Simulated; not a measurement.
**BP: Tl on a B site**

These are results of DFT PBE, scalar-relativistic, plane waves, PAW, not measurements. Run with 420 eV cutoff, 3×3×3 k-mesh, Gaussian smearing of 0.01 eV, collinear spin in charge +1, -1 alone.

Host crystal, relaxed:

```cif
data_structure
_symmetry_space_group_name_H-M 'P 1'
_symmetry_Int_Tables_number 1
_cell_length_a 3.2161
_cell_length_b 3.2161
_cell_length_c 3.2161
_cell_angle_alpha 60.000
_cell_angle_beta 60.000
_cell_angle_gamma 60.000
_cell_volume 23.52
loop_
_atom_site_label
_atom_site_type_symbol
_atom_site_fract_x
_atom_site_fract_y
_atom_site_fract_z
_atom_site_occupancy
B1 B 0.00000 0.00000 0.00000 1
P1 P 0.25000 0.25000 0.25000 1
```

Supercell of 32 atoms, rows in host cell vectors: 1 1 -3; -3 1 1; 1 1 1. Atoms relax at the host's cell, keeping the symmetry that the supercell leaves at the site. The cell is small, so energies carry finite-size errors of tenths of an eV. The host's Kohn–Sham gap is 1.25 eV. Atoms are taken from and returned to the elements' standard states. Charged cells are corrected for image charges with the computed static dielectric tensor (mean 9.3) and aligned with the host's potential at far atoms (alignment terms reach 1.25 eV; the program doubts the alignment in some charges, where it is up to 1.25 eV). No band-filling term is added, and the Fermi level counts from the host's valence band top.

Spin-orbit coupling is left out, which matters for the bands and energies of heavy elements. Starting moments were lost in some runs.

Defect: Tl on a B site set at (0.000, 0.000, 0.000) of the host cell. Before relaxation its nearest neighbours are 4 P at 1.97 Å.

```tsv
charge	E_f at the valence band top (eV)	over the neutral state (eV)	moment (μB)	largest move (Å)	atoms near the site
+1	6.11	0.22	0.01	0.39	4 P at 2.36 Å
0	5.89	0.00	0.00	0.38	4 P at 2.35 Å
-1	7.14	1.25	0.33	0.39	4 P at 2.36 Å
```

Among the charges computed the stable one is 0 at the valence band top and stays so across the gap. In charge +1, -1 the extra carrier would gain by moving to a band edge of the host, so it isn't bound in the gap. In charge +1, -1 the cell has partly filled bands: a level of the defect may be part filled, the carrier may sit in the host's bands, or levels may cross between the k points, so transitions that involve it are doubtful. Without the alignment that the program doubts, the level (+1/0) would lie at 0.71 eV, inside the gap, so these runs don't decide whether the defect changes charge there. Fractional moments come from partly filled bands of the small cell.

Timing: 7 of the runs behind this (inputs of 2 to 32 atoms) took 0.82 to 38 s of wall time each (median 9.3 s), on 1 to 8 threads of Arm Neoverse V1 or Intel Xeon Platinum 8581C (Emerald Rapids), where recorded. For example: PBE single point, 3.9 s on 4 threads; PBE relaxation (3 runs), 22 to 38 s each on 4 threads. Launch command of the longest: `dft run input.yaml --threads 4 --pin off --max-ram 8192MiB --backend cpu --events-out ev --progress --plain --runs-dir out`. The times give a sense of scale, and aren't a controlled comparison. Some machines were shared with other jobs. The program was a development build.
